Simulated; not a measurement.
## MoPt: the effect of functional

MoPt:

```
Pt Mo
1.0
     2.78334    0.00000    0.00000
    -1.39167    2.41044    0.00000
     0.00000    0.00000    4.46590
Pt Mo
1 1
Direct
  0.33333 0.66667 0.50000
  0.66667 0.33333 0.00000
```

The cell comes from a database or a generator and needn't be the stable form of this composition.

The cell isn't the ideal one: volume scaled by 0.96.

Alike in all runs:

```yaml
Program: an electronic-structure code
Task: single point
Potentials_or_basis: all-electron LAPW, scalar-relativistic
Cutoff: 268 eV (chosen from the basis error)
Basis_error_allowed: 0.001 eV/atom
k_mesh: 11 × 11 × 6
Occupations: fermi-dirac, width 0.05 eV
Spin: no spin polarisation
```

| functional | pressure (GPa) |
| --- | --- |
| LDA | -5.1 |
| PBEsol | ? |
| r2SCAN | 5.0 |

Question: What does the run with functional PBEsol give?

Answer: Pressure 0.1 GPa.

Time and hardware: 3 timed runs behind this (inputs of 2 atoms) needed 89 s to 1.8 min of wall time each, on one thread of Arm Neoverse N1. The hosts were shared, and the program was a development build.
